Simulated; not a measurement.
Crystal: Li2O.

```xyz
3
Lattice="0.0000 2.3269 2.3269 2.3269 0.0000 2.3269 2.3269 2.3269 0.0000" Properties=species:S:1:pos:R:3 pbc="T T T"
O     0.0000    0.0000    0.0000
Li    1.1634    1.1634    1.1634
Li    3.4903    3.4903    3.4903
```

The cell comes from a database or a generator and needn't be the stable form of this composition.

```yaml
Program: an electronic-structure code
Task: single point
Functional: PBE
Potentials_or_basis: all-electron LAPW, scalar-relativistic
Cutoff: 278 eV (chosen from the basis error)
Basis_error_allowed: 0.001 eV/atom
k_mesh: 10 × 10 × 10
Occupations: fermi-dirac, width 0.05 eV
Spin: no spin polarisation
```

On this cell: pressure -1.5 GPa; largest force zero by symmetry; band gap on the k mesh 4.94 eV, indirect (least direct gap 5.10 eV).

The same run follows on a disturbed copy (atoms moved at random, drawn with an rms of 0.05 Å):

```
O Li
1.0
     0.00000    2.32685    2.32685
     2.32685    0.00000    2.32685
     2.32685    2.32685    0.00000
O Li
1 2
Direct
  0.98517 0.00708 0.01581
  0.25708 0.23474 0.27505
  0.75130 0.73998 0.75352
```

Task: What changes?

Result: The energy moves by +6.2 meV/atom; pressure -1.2 GPa; largest force 0.304 eV/Å; band gap on the k mesh 4.87 eV, indirect (least direct gap 5.03 eV).

Forces on the atoms (eV/Å):
```
O   -0.226  0.187  0.007
Li  -0.012 -0.304 -0.019
Li   0.237  0.116  0.012
```

Stress tensor (GPa, compression positive):
```
-1.22 -0.22  0.08
-0.22 -1.08  0.04
 0.08  0.04 -1.20
```

A k mesh can miss the band edges.

Of two timed runs behind this (PBE single point; inputs of 3 atoms), the shorter needed 2.8 s of wall time and the longer 37 s, on 2 threads of Arm Neoverse V1. Launch command: `dft run input.yaml --threads 2 --pin off --max-ram 6144MiB --backend cpu --events-out ev --progress --plain --runs-dir out`. The hosts were shared with other jobs. The program was a development build.
